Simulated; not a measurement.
**Ga: equation of state with r2SCAN**

Crystal: Ga.

```
Ga
1.0
     1.45000   -4.06500    0.00000
     1.45000    4.06500    0.00000
     0.00000    0.00000    3.17000
Ga
2
Direct
  0.13300 0.86700 0.75000
  0.86700 0.13300 0.25000
```

This isn't the form of Ga at room conditions, which is orthorhombic.

* Program: an electronic-structure code
* Task: equation of state
* Functional: r2SCAN
* Potentials or basis: all-electron LAPW, scalar-relativistic
* Basis error allowed: 0.001 eV/atom
* k mesh: 10 × 10 × 8
* Occupations: fermi-dirac, width 0.05 eV
* Spin: no spin polarisation

```json
{
 "Equilibrium volume": "18.15 Å³/atom",
 "Bulk modulus at fixed shape and positions": "61 GPa",
 "Pressure derivative of the bulk modulus": "4.8"
}
```

Energy against volume, from the lowest point:
```
volume (Å³/atom)  energy (meV/atom)
          17.564               3.51
          17.937               0.19
          18.311               0.00
          18.685               2.59
          19.058               7.67
          19.432              14.96
          19.806              24.18
```

All runs of the series together: 4 min on 1 thread of Arm Neoverse V2 (shared host).

Caveat: the cell was scaled at fixed shape and fractional positions, which overstates the stiffness of a crystal with free parameters, most of all of layers and chains.
